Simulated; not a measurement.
# Cu2Se: equation of state, part 2 of 2

How stiff is Cu2Se, and at what volume does the pressure vanish? The cell is scaled evenly, atoms carried along, and solved with LAPW, PAW and all-electron datasets made for the crystal.

DFT LDA; a database cell (COD). «Crystal datasets» are all-electron PAW datasets made for this crystal.

### Step 10. Volume × 1.01, crystal datasets

The input, input.yaml:

```yaml
crystal:
  lattice:
    - [0.0, 2.9297010679, 2.9297010679]
    - [2.9297010679, 0.0, 2.9297010679]
    - [2.9297010679, 2.9297010679, 0.0]
  atoms:
    - { symbol: Cu, position: [0.75, 0.75, 0.75] }
    - { symbol: Cu, position: [0.5, 0.5, 0.5] }
    - { symbol: Se, position: [0.0, 0.0, 0.0] }
kpoints:
  mp_grid: { grid: [12, 12, 12] }
scf:
  occupations: { method: fermi_dirac, width: 0.05 }
hamiltonian:
  xc: lda
  pseudopotentials: { kind: all_electron, datasets: crystal }
output:
  forces: true
  stress: true
  eigenvalues: true
  efg: { contact_densities: true }
```

Command:

```bash
> dft run input.yaml --threads 1 --pin off --max-ram 4096MiB --backend cpu --events-out ev --progress --plain --runs-dir out
```

The log of the run, cut to the lines that bear on the results:

```text
[...]
Pseudopotentials: kind: all_electron
Pseudopotential: Cu, paw, valence charge 19, recommended cutoff 300 eV (normal), Koelling and Harmon's equation, gaussian nucleus
Pseudopotential: Se, paw, valence charge 6, recommended cutoff 300 eV (normal), Koelling and Harmon's equation, gaussian nucleus
Functional definition: SPW92
[...]
Crystal: 3 atoms, lattice volume = 50.292 Å³
Basis set: ecut = 300 eV, 609 PW (Γ)
Bands: 18, of which v1, the nominal top of the filled ones, is band 14 counted from 1 (13 counted from 0)
Symmetry: 24 space group operations
Space group: F-43m (ITA 216), of the structure as read, at distance tolerance 3.7e-5 Å
k-points: 72 of 1728 (time reversal used)
[...]
SCF iter   1: F=—  HF=-155970.879216 eV  |F-HF|=—  |Δ(HF+E_count)|=         —  Δρ=1.19e-1  dr2=6.72e0  ethr=2.46e-2  ⟨swp⟩=2.1  Hψ=6913  notcnv=0
[...]
        0.000000     -10.699014       0.000000
       -0.000000       0.000000     -10.699014
  P = ⅓ Tr σ = -10.6990 GPa (-106.990 kbar)
  It holds what live shells' own plane waves past their cutoff add
--- PAW observables at the nuclei: V_zz in 10²¹ V/m², potentials from the cell's mean, atoms counted from 1 ---
  atom   1  Cu V_zz =    -0.000000   η = 0.0000   by run symmetry: forbidden
            electrostatic potential = -3753.861270 V   contact ρ = 146842.010307 e/Å³
  atom   2  Cu V_zz =    +0.000000   η = 0.0000   by run symmetry: forbidden
            electrostatic potential = -3754.579409 V   contact ρ = 146833.314231 e/Å³
  atom   3  Se V_zz =    -0.000000   η = 0.0000   by run symmetry: forbidden
            electrostatic potential = -4708.552559 V   contact ρ = 261700.528912 e/Å³
--- Band table (eV; the first three rows and the last of 72) ---
  k-point 0: bands = ["-2.3918", "7.6431", "7.6431", "7.6431", "8.6692", "8.6692", "9.5012", "9.5012", "9.5012", "9.9980", "10.1974", "10.1974", "11.6499", "11.6499", "11.6499", "17.1962"]
[...]
```

Run time: 26 s. Hardware: 1 thread of Arm Neoverse V1, shared host; peak memory 0.65 GiB.

Result: pressure -10.70 GPa; no gap.

### Step 11. Volume × 1.04, LAPW

The input, input.yaml:

```yaml
crystal:
  lattice:
    - [0.0, 2.9584254592, 2.9584254592]
    - [2.9584254592, 0.0, 2.9584254592]
    - [2.9584254592, 2.9584254592, 0.0]
  atoms:
    - { symbol: Cu, position: [0.75, 0.75, 0.75] }
    - { symbol: Cu, position: [0.5, 0.5, 0.5] }
    - { symbol: Se, position: [0.0, 0.0, 0.0] }
kpoints:
  mp_grid: { grid: [12, 12, 12] }
  band_path:
    path:
      - [0.0, 0.0, 0.0]
      - [-0.5, -0.5, 0.0]
      - [-0.375, -0.375, 0.25]
      - [-0.375, 0.0, 0.375]
      - [0.0, 0.0, 0.0]
      - [0.0, 0.0, 0.5]
      - [-0.5, -0.25, 0.25]
      - [-0.5, -0.5, 0.0]
    npoints: 5
scf:
  occupations: { method: fermi_dirac, width: 0.05 }
hamiltonian:
  xc: lda
  pseudopotentials: { kind: all_electron, lapw: { basis_error: 0.0005 } }
output:
  forces: true
  stress: true
  eigenvalues: true
```

Command:

```bash
> dft run input.yaml --threads 1 --pin off --max-ram 4096MiB --backend cpu --events-out ev --progress --plain --runs-dir out
```

The log of the run, cut to the lines that bear on the results:

```text
LAPW: plane waves up to 9.104 Å⁻¹, error target 5.0e-4 eV per atom; small_component_spin mean_spin; Cu in spheres of 1.281 Å, 19 of its electrons in bands, Dirac shells []; Se in spheres of 1.281 Å, 24 of its electrons in bands, Dirac shells []
[...]
[... 4 set-up lines as earlier in the session ...]
[...]
Crystal: 3 atoms, lattice volume = 51.786 Å³
Basis set: ecut = 315.74798927415753 eV, 645 PW (Γ), exchange–correlation at level 2
Bands: 38, of which v1, the nominal top of the filled ones, is band 31 counted from 1 (30 counted from 0)
[... 2 set-up lines as earlier in the session ...]
[...]
the basis was enlarged: its passes take 242.1 KiB over the memory plan, 1 of 1 planned eigensolver slots
[...]
SCF iter  10: F=-155969.344781 eV  HF=-155969.344781 eV  |F-HF|=6.93e-9  |Δ(HF+E_count)|=   9.35e-8  Δρ=1.39e-6  dr2=1.27e-9  ethr=2.85e-10  ⟨swp⟩=2.0  Hψ=7789  notcnv=0
[...]
NSCF: frozen V_eff on 36 k-points
SCF converged after 10 iterations
Free energy (F): -155969.344781 eV
[...]
E sigma→0 (E₀):  -155969.342583 eV
Entropy (-TS):   -0.004394 eV (-1.465 meV/atom)
Fermi energy:    11.318950 eV
[...]
--- Forces (eV/Å), atoms counted from 1 ---
  atom   1  Cu    -0.00000000     0.00000000    -0.00000000
  atom   2  Cu     0.00000000    -0.00000000    -0.00000000
  atom   3  Se     0.00000000    -0.00000000    -0.00000000
[...]
--- Stress (GPa, compression-positive) ---
      -12.362471       0.000000      -0.000000
        0.000000     -12.362471       0.000000
       -0.000000       0.000000     -12.362471
  P = ⅓ Tr σ = -12.3625 GPa (-123.625 kbar)
--- Band table (eV; the first three rows and the last of 72) ---
[...]
```

Wall time 1.8 min (1 thread of Arm Neoverse V1, shared host); peak memory 0.53 GiB.

This run gives: pressure -12.36 GPa; no gap.

### Step 12. Volume × 1.04, PAW

The input, input.yaml:

```yaml
crystal:
  lattice:
    - [0.0, 2.9584254592, 2.9584254592]
    - [2.9584254592, 0.0, 2.9584254592]
    - [2.9584254592, 2.9584254592, 0.0]
  atoms:
    - { symbol: Cu, position: [0.75, 0.75, 0.75] }
    - { symbol: Cu, position: [0.5, 0.5, 0.5] }
    - { symbol: Se, position: [0.0, 0.0, 0.0] }
kpoints:
  mp_grid: { grid: [12, 12, 12] }
scf:
  occupations: { method: fermi_dirac, width: 0.05 }
hamiltonian:
  xc: lda
  pseudopotentials: { kind: paw }
output:
  forces: true
  stress: true
  eigenvalues: true
  efg: { contact_densities: true }
```

Command:

```bash
> dft run input.yaml --threads 1 --pin off --max-ram 4096MiB --backend cpu --events-out ev --progress --plain --runs-dir out
```

The log of the run, cut to the lines that bear on the results:

```text
[...]
[... 4 set-up lines as earlier in the session ...]
[...]
Crystal: 3 atoms, lattice volume = 51.786 Å³
Basis set: ecut = 420 eV, 965 PW (Γ)
Bands: 33, of which v1, the nominal top of the filled ones, is band 27 counted from 1 (26 counted from 0)
[... 2 set-up lines as earlier in the session ...]
k-points: 72 of 1728 (time reversal used)
[...]
SCF iter   1: F=—  HF=-18494.231051 eV  |F-HF|=—  |Δ(HF+E_count)|=         —  Δρ=1.54e-2  dr2=6.19e-2  ethr=1.77e-3  ⟨swp⟩=5.4  Hψ=8381  notcnv=0  defer=11
[...]
  atom   1  Cu    -0.00000000     0.00000000     0.00000000
  atom   2  Cu     0.00000000    -0.00000000     0.00000000
  atom   3  Se    -0.00000000    -0.00000000    -0.00000000
[...]
--- Stress (GPa, compression-positive) ---
      -12.354452      -0.000000      -0.000000
       -0.000000     -12.354452       0.000000
       -0.000000       0.000000     -12.354452
  P = ⅓ Tr σ = -12.3545 GPa (-123.545 kbar)
--- PAW observables at the nuclei: V_zz in 10²¹ V/m², potentials from the cell's mean, atoms counted from 1 ---
  atom   1  Cu V_zz =    -0.000000   η = 0.0000   by run symmetry: forbidden
            electrostatic potential = -3756.459025 V   contact ρ = 146771.917420 e/Å³
  atom   2  Cu V_zz =    +0.000000   η = 0.0000   by run symmetry: forbidden
            electrostatic potential = -3757.135023 V   contact ρ = 146763.409622 e/Å³
  atom   3  Se V_zz =    -0.000000   η = 0.0000   by run symmetry: forbidden
            electrostatic potential = -4711.578631 V   contact ρ = 261635.730086 e/Å³
--- Band table (eV; the first three rows and the last of 72) ---
[...]
```

It took 16 s on 1 thread of Arm Neoverse V1, shared host; peak memory 0.44 GiB.

In short: pressure -12.35 GPa; no gap.

### Step 13. Volume × 1.04, crystal datasets

Changes to input.yaml since step 12:

```diff
@@ -15,3 +15,3 @@
   xc: lda
-  pseudopotentials: { kind: paw }
+  pseudopotentials: { kind: all_electron, datasets: crystal }
 output:
```

Command:

```bash
> dft run input.yaml --threads 1 --pin off --max-ram 4096MiB --backend cpu --events-out ev --progress --plain --runs-dir out
```

The log of the run, cut to the lines that bear on the results:

```text
[...]
[... 1 set-up line as earlier in the session ...]
Pseudopotential: Cu, paw, valence charge 19, recommended cutoff 280 eV (normal), Koelling and Harmon's equation, gaussian nucleus
Pseudopotential: Se, paw, valence charge 6, recommended cutoff 280 eV (normal), Koelling and Harmon's equation, gaussian nucleus
[... 1 set-up line as earlier in the session ...]
[...]
Crystal: 3 atoms, lattice volume = 51.786 Å³
Basis set: ecut = 280 eV, 537 PW (Γ)
Bands: 18, of which v1, the nominal top of the filled ones, is band 14 counted from 1 (13 counted from 0)
[... 2 set-up lines as earlier in the session ...]
k-points: 72 of 1728 (time reversal used)
[...]
SCF iter   1: F=—  HF=-155970.750358 eV  |F-HF|=—  |Δ(HF+E_count)|=         —  Δρ=1.16e-1  dr2=6.65e0  ethr=2.43e-2  ⟨swp⟩=2.1  Hψ=6878  notcnv=0
[...]
       -0.000000     -12.359741       0.000000
       -0.000000       0.000000     -12.359741
  P = ⅓ Tr σ = -12.3597 GPa (-123.597 kbar)
  It holds what live shells' own plane waves past their cutoff add
--- PAW observables at the nuclei: V_zz in 10²¹ V/m², potentials from the cell's mean, atoms counted from 1 ---
  atom   1  Cu V_zz =    -0.000000   η = 0.0000   by run symmetry: forbidden
            electrostatic potential = -3753.417774 V   contact ρ = 146841.136062 e/Å³
  atom   2  Cu V_zz =    -0.000000   η = 0.0000   by run symmetry: forbidden
            electrostatic potential = -3754.110096 V   contact ρ = 146832.609077 e/Å³
  atom   3  Se V_zz =    -0.000000   η = 0.0000   by run symmetry: forbidden
            electrostatic potential = -4708.082117 V   contact ρ = 261701.446178 e/Å³
--- Band table (eV; the first three rows and the last of 72) ---
  k-point 0: bands = ["-2.7289", "7.2749", "7.2749", "7.2749", "8.2769", "8.2769", "9.0718", "9.0718", "9.0718", "9.4134", "9.7315", "9.7315", "11.1257", "11.1257", "11.1257", "16.6544"]
[...]
```

Wall time 27 s (1 thread of Arm Neoverse V1, shared host); peak memory 0.65 GiB.

In short: pressure -12.36 GPa; no gap.

### Step 14. All volumes together

| method | volume (Å³/atom) | F above the lowest (meV/atom) | pressure (GPa) |
| --- | --- | --- | --- |
| LAPW | 15.602 | 0.0 | -5.24 |
| LAPW | 16.266 | 29.1 | -8.67 |
| LAPW | 16.764 | 59.3 | -10.70 |
| LAPW | 17.262 | 95.3 | -12.36 |
| PAW | 15.602 | 0.0 | -5.24 |
| PAW | 16.266 | 29.1 | -8.66 |
| PAW | 16.764 | 59.3 | -10.69 |
| PAW | 17.262 | 95.2 | -12.35 |
| crystal datasets | 15.602 | – | -5.25 |
| crystal datasets | 16.266 | – | -8.66 |
| crystal datasets | 16.764 | – | -10.70 |
| crystal datasets | 17.262 | – | -12.36 |

### Step 15. Summary of results

This closing draws on all 2 parts.

```
                        quantity       value
pressure at 15.60 Å³/atom (LAPW)   -5.24 GPa
pressure at 17.26 Å³/atom (LAPW)  -12.36 GPa
```

In words: Over this range the mean stiffness −dP/dlnV is 70 GPa by LAPW; the pressure keeps one sign, so equilibrium lies outside the range, at a smaller volume. No thermal or zero-point expansion is included.
